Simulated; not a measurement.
## MnNi3: equation of state with PBE

Crystal: MnNi3.

```
Ni Mn
1.0
     3.59300    0.00000    0.00000
     0.00000    3.59300    0.00000
     0.00000    0.00000    3.59300
Ni Mn
3 1
Cartesian
  1.7965 1.7965 0.0000
  1.7965 0.0000 1.7965
  0.0000 1.7965 1.7965
  0.0000 0.0000 0.0000
```

| Property | Result |
| --- | --- |
| Program | unnamed code |
| Task | equation of state |
| Functional | PBE |
| Potentials or basis | built-in PAW |
| Cutoff | 420 eV |
| Density cutoff | 1680 eV |
| k mesh | 7 × 7 × 7 |
| Occupations | fermi-dirac, width 0.05 eV |
| Spin | collinear spin, ferromagnetic start |
| Starting moments | [1.0, 1.0, 1.0, 4.0] μB |

```yaml
Equilibrium_volume: 11.32 Å³/atom
Bulk_modulus: 178 GPa
Pressure_derivative_of_the_bulk_modulus: 4.8
```

Energy against volume, from the lowest point:
```tsv
volume (Å³/atom)	energy (meV/atom)
10.900	9.34
11.132	1.76
11.364	0.00
11.596	3.40
11.828	11.39
12.060	23.44
12.292	39.09
```

All runs of the series together: 47 s on 2 threads of Arm Neoverse V1, with other jobs on the host.
